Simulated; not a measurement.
Ce2O2S-type Gd2SO2

**The experiment.** The Crystallography Open Database holds a measured cell of trigonal Gd2SO2 (space group P-3m1) at 293 K (2022, doi:10.1021/acs.chemmater.1c04105): a, c = 3.853, 6.666 Å, 17.15 Å³/atom.

Method: PBE, scalar-relativistic; collinear spin; PAW, 420 eV, 8×4×4 k-mesh, Gaussian smearing of 0.05 eV. The datasets are the program's generated set soft_2.

```cif
data_structure
_symmetry_space_group_name_H-M 'P 1'
_symmetry_Int_Tables_number 1
_cell_length_a 3.8679
_cell_length_b 7.7323
_cell_length_c 6.6896
_cell_angle_alpha 90.003
_cell_angle_beta 90.000
_cell_angle_gamma 120.015
_cell_volume 173.24
loop_
_atom_site_label
_atom_site_type_symbol
_atom_site_fract_x
_atom_site_fract_y
_atom_site_fract_z
_atom_site_occupancy
Gd1 Gd 0.33348 0.33348 0.28123 1
Gd2 Gd 0.66652 0.16652 0.71877 1
O1 O 0.33322 0.33322 0.62934 1
O2 O 0.66678 0.16678 0.37066 1
S1 S 0.00000 0.00000 0.00000 1
Gd3 Gd 0.33348 0.83348 0.28123 1
Gd4 Gd 0.66652 0.66652 0.71877 1
O3 O 0.33322 0.83322 0.62934 1
O4 O 0.66678 0.66678 0.37066 1
S2 S 0.00000 0.50000 0.00000 1
```

The start was a prototype's sites filled with these elements; the Crystallography Open Database holds the compound in this structure.

Magnetic state: antiferromagnetic, site spin moments Gd 6.79, -6.79 μB.

The geometry was relaxed with PBE and stays fixed; the gap of the first row includes a band path, the others are on their meshes. A negative pressure means that the level wants a smaller cell.

| level | k-mesh | gap (eV) | P (GPa) | largest spin moment (μB) | f electrons (Löwdin) | rough cost (core-min) |
| --- | --- | --- | --- | --- | --- | --- |
| PBE | 8×4×4 | 2.38 | 0.0 | 6.79 | 7.13 | – |
| LDA | 8×4×4 | 2.16 | -8.3 | 6.78 | 7.14 | – |

Task: What do the gap, the largest spin moment and the pressure become under PBEsol (8×4×4)?

Result: Gap 2.31 eV, pressure -4.8 GPa, largest spin moment 6.79 μB.

Task: What do the gap, the largest spin moment and the pressure become under r²SCAN (8×4×4, 500 eV)?

Result: Gap 3.30 eV, pressure -1.4 GPa, largest spin moment 6.86 μB; cost roughly 4 core-minutes.

**Reading the ladder.**

To first order a pressure P at this geometry moves the equilibrium volume by ΔV/V ≈ P/B0, with B0 = 111 GPa from PBE's equation of state: r²SCAN −1.38/110.8 = −1.2 %, about 17.1 Å³/atom; PBEsol −4.80/110.8 = −4.3 %, about 16.6 Å³/atom; LDA −8.28/110.8 = −7.5 %, about 16.0 Å³/atom (from 17.32). These are estimates, not relaxations, and those over 6 % overshoot where the cell shrinks, since it stiffens.

The database's cell has 17.15 Å³/atom; among these estimates r²SCAN comes closest.

The pressures rise from LDA over PBEsol to PBE. The gradient terms favour an uneven density and so weaken the binding; PBEsol's are smaller than PBE's, and LDA has none.

**Against experiment.** PBE gives 3.866, 6.690 Å and 17.32 Å³/atom, +1.0 % in volume (+0.3 % in length) from the database's cell. PBE usually overestimates volumes by a few per cent.

No row holds spin–orbit coupling, which matters for elements this heavy.

Semilocal functionals without a U place occupied f levels too high and empty ones too low, so gaps that touch them come out too small. The run wasn't fully tested for a lower electronic state.

Levels after the first row that show no cost went on from its state.

Pressures are a third of the stress tensor's trace; costs are rough, on shared cores (Arm Neoverse V1).
